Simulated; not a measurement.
Crystal: EuAl2Ge2.

```xyz
5
Lattice="4.2140 0.0000 0.0000 -2.1070 3.6494 0.0000 0.0000 0.0000 7.3200" Properties=species:S:1:pos:R:3 pbc="T T T"
Eu    0.0000    0.0000    0.0000
Ge    2.1070    1.2165    5.3553
Ge    0.0000    2.4330    1.9647
Al    2.1070    1.2165    2.6476
Al    0.0000    2.4330    4.6724
```

Base run:

- Program: an electronic-structure code
- Functional: BLYP
- Potentials or basis: built-in PAW
- Cutoff: 420 eV (not typed: the program's choice for these potentials)
- k mesh: 7 × 7 × 4
- Occupations: fermi-dirac, width 0.05 eV
- Spin: collinear spin, ferromagnetic start
- Starting moments: [7.0, 0.0, 0.0, 0.0, 0.0] μB

Its results: band gap on the k mesh none (metal or under the smearing width); pressure 3.1 GPa; net moment 6.90 μB per cell; site moments Eu +6.75; Ge -0.02; Al -0.00 μB; largest force 0.305 eV/Å.

Problem. The run is repeated on the same cell with these changes: functional from BLYP to PBE; occupations from fermi-dirac, width 0.05 eV to gaussian, width 0.012 eV. What comes out?

Solution. Band gap on the k mesh none (metal or under the smearing width); pressure 0.0 GPa; net moment 6.89 μB per cell; site moments Eu +6.74; Ge -0.03; Al -0.01 μB; largest force 0.344 eV/Å.

Caveats: spin-orbit coupling is left out, which moves the levels of the heavy elements; without U or exact exchange the f levels are misplaced, which can close gaps and shift moments and volumes; the PAW data sets come from PBE, with cores solved anew for the run's functional, which leaves a small shift of forces and pressure (some runs).

Wall-clock times with 5 atoms in the input: PBE single point, 3.9 s; BLYP band structure, 8.5 s. They ran on 2 threads of AMD EPYC 9R45 (Zen 5). Launch command: `dft run input.yaml --threads 2 --pin off --max-ram 5632MiB --backend cpu --events-out ev --progress --plain --runs-dir out`. The times give a sense of scale, and aren't a controlled comparison. The hosts were shared, so the times are rough. The program was a development build.
